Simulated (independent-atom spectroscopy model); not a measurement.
X-ray fluorescence of Ag₃PO₄

Material: Ag₃PO₄, density 6.353 g/cm³ (from a cell in the Crystallography Open Database). Simulated primary fluorescence of a thick homogeneous sample (Sherman equation, xraylib cascade cross sections); no secondary enhancement or detector response. Only a fixed set of main lines is modelled (Kα, Kβ; from Sc Lℓ, Lη, Lα, Lβ1-4,6,15, Lγ1-3; from Gd Mα and Mβ, which are rough), and Siegbahn partners within 80 eV are merged at their weighted mean. Lines under 1 keV or 0.3 % are left out.

Input settings:

```yaml
task: "xrf"
elements: ["Ag", "P", "O"]
counts: [3, 1, 4]
density: 6.353   # g/cm^3
photon_energy: 17.479   # keV
incidence_angle: 45   # deg
take_off_angle: 45   # deg
```

Conditions: 17.479 keV photons, incidence 45°, take-off 45° from the surface.

```
energy (keV)  assignment  relative intensity  depth (μm)
       2.010     P Kα1,2                 3.0        0.91
       2.634       Ag Lℓ                 2.8         1.5
       2.806       Ag Lη                0.98         1.8
       2.984    Ag Lα1,2               100.0         2.1
       3.151      Ag Lβ1                43.9         2.3
       3.223    Ag Lβ3,4                25.0         2.5
       3.256      Ag Lβ6                0.88         2.5
       3.348   Ag Lβ2,15                12.1         2.7
       3.520      Ag Lγ1                 2.0         1.1
       3.747    Ag Lγ2,3                 1.8         1.0
```

The depth is the 1/e sampling depth of each line in this geometry.

No peak is listed for O: its lines are not excited, lie outside the range or fall under the cut.
